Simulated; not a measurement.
Ba7Cl2F12: Coordination and ³⁵Cl quadrupole coupling

Cell: a Materials Project structure (computed, not necessarily an observed phase).

Space group P-6 (No. 174); a = 10.6844, c = 4.1829 Å, γ = 120.00°.

| site | Wyckoff | site symmetry | x | y | z |
| --- | --- | --- | --- | --- | --- |
| Ba1 | 3k | m.. | 0.6214 | 0.5531 | 0.5000 |
| Ba4 | 3j | m.. | 0.7430 | 0.9663 | 0.0000 |
| Ba7 | 1c | -6.. | 0.3333 | 0.6667 | 0.0000 |
| Cl8 | 1b | -6.. | 0.0000 | 0.0000 | 0.5000 |
| Cl9 | 1e | -6.. | 0.6667 | 0.3333 | 0.0000 |
| F10 | 3k | m.. | 0.3829 | 0.2796 | 0.5000 |
| F13 | 3k | m.. | 0.5488 | 0.7647 | 0.5000 |
| F16 | 3j | m.. | 0.7640 | 0.7290 | 0.0000 |
| F19 | 3j | m.. | 0.4545 | 0.5108 | 0.0000 |

One atom of each set is listed.

All values are calculated (DFT, PBE, plane waves and PAW, scalar-relativistic, 420 eV cutoff, Γ-centred 3×3×5 k-points, Fermi–Dirac smearing 0.02 eV), not measured.

Q(³⁵Cl) = -81.12 mb.

Problem. Rank these Cl sites by |C_Q|, smallest first.
A. Cl9: 6 Ba at 3.35 Å
B. Cl8: 6 Ba at 3.33 Å

Solution. B (1.82 MHz, η = 0.00), A (2.48 MHz, η = 0.00).

An axis of threefold or higher order runs through Cl8 and Cl9, so V_zz lies along it and η is zero. Like point charges on the first shell alone (each adding as 1/d³) would put Cl8 above Cl9: the covalent part of each bond and the atoms beyond the first shell count as well.

Without spin–orbit coupling (the program notes it for Ba) the gradients can shift by some per cent, and by up to a factor of two, as the program warns.

Timing: the run behind this (21 atoms in its input) took 62 s (wall time) on one thread of Arm Neoverse V2. The command was `dft run input.yaml --threads 1 --pin off --max-ram 2560MiB --backend cpu --events-out ev --progress --plain --runs-dir out`. The host was shared, and the program was a development build.
